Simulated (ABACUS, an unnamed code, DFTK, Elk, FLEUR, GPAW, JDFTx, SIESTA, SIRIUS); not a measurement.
# YN: 10 runs at one level of theory

```
CELL_PARAMETERS angstrom
0.00000 2.43850 2.43850
2.43850 0.00000 2.43850
2.43850 2.43850 0.00000
ATOMIC_POSITIONS crystal
Y 0.00000 0.00000 0.00000
N 0.50000 0.50000 0.50000
```

Alike in all runs: task equation of state; functional PBEsol; k mesh 9 × 9 × 9; occupations fermi-dirac, width 0.05 eV; no spin polarisation; no spin-orbit coupling.

```json
{"program and potentials": "JDFTx, PseudoDojo-SR-PBEsol-0.4.1-standard with smoothed tails", "plane-wave cutoff (eV)": "1143", "notes": "-", "equilibrium volume (Å³/atom)": "14.32", "bulk modulus (GPa)": "171.0"}
{"program and potentials": "DFTK, PseudoDojo SR PBEsol 0.4.1 standard (PBEsol)", "plane-wave cutoff (eV)": "1143", "notes": "-", "equilibrium volume (Å³/atom)": "14.32", "bulk modulus (GPa)": "171.0"}
{"program and potentials": "ABACUS, PseudoDojo NC SR 0.4.1 PBEsol standard, plane waves", "plane-wave cutoff (eV)": "1143", "notes": "-", "equilibrium volume (Å³/atom)": "14.32", "bulk modulus (GPa)": "171.3"}
{"program and potentials": "SIESTA, files PseudoDojo sr-pbesol-0.4.1-standard, DZP (energy shift 0.003 Ry; two zetas on semicore shells)", "plane-wave cutoff (eV)": "-", "notes": "atomic basis", "equilibrium volume (Å³/atom)": "14.46", "bulk modulus (GPa)": "167.9"}
{"program and potentials": "SIRIUS, all-electron FP-LAPW, apw+lo standard", "plane-wave cutoff (eV)": "-", "notes": "-", "equilibrium volume (Å³/atom)": "14.32", "bulk modulus (GPa)": "170.6"}
{"program and potentials": "Elk, all-electron APW+lo, large basis", "plane-wave cutoff (eV)": "-", "notes": "-", "equilibrium volume (Å³/atom)": "14.32", "bulk modulus (GPa)": "170.8"}
{"program and potentials": "GPAW, PAW data sets generated for this functional", "plane-wave cutoff (eV)": "800", "notes": "-", "equilibrium volume (Å³/atom)": "14.26", "bulk modulus (GPa)": "171.0"}
{"program and potentials": "unnamed code, all-electron LAPW, scalar-relativistic", "plane-wave cutoff (eV)": "-", "notes": "-", "equilibrium volume (Å³/atom)": "14.32", "bulk modulus (GPa)": "170.9"}
{"program and potentials": "FLEUR, all-electron, FLAPW", "plane-wave cutoff (eV)": "-", "notes": "-", "equilibrium volume (Å³/atom)": "14.32", "bulk modulus (GPa)": "171.2"}
{"program and potentials": "SIRIUS, PseudoDojo 0.4.1 PBEsol standard (scalar relativistic)", "plane-wave cutoff (eV)": "1152", "notes": "-", "equilibrium volume (Å³/atom)": "14.32", "bulk modulus (GPa)": "171.0"}
```

The equilibrium volume spans 14.26 (GPAW, PAW data sets generated for this functional) to 14.46 Å³/atom (SIESTA, files PseudoDojo sr-pbesol-0.4.1-standard, DZP (energy shift 0.003 Ry; two zetas on semicore shells)), with all-electron results at 14.32. The bulk modulus spans 167.9 (SIESTA, files PseudoDojo sr-pbesol-0.4.1-standard, DZP (energy shift 0.003 Ry; two zetas on semicore shells)) to 171.3 GPa (ABACUS, PseudoDojo NC SR 0.4.1 PBEsol standard, plane waves), with all-electron results at 170.6 to 171.2. Rows in atomic bases carry the error of their basis and grid, which can be large.

Differences between rows come from potentials, basis sets and numerical settings, since the functional is the same but for its coding. Runs on potential files found faulty are left out.

Wall times with 2 atoms in the input: PBEsol equation of state in the unnamed code, 49 s on one thread. The times give a sense of scale. The hosts were shared, and the unnamed code was a development build.
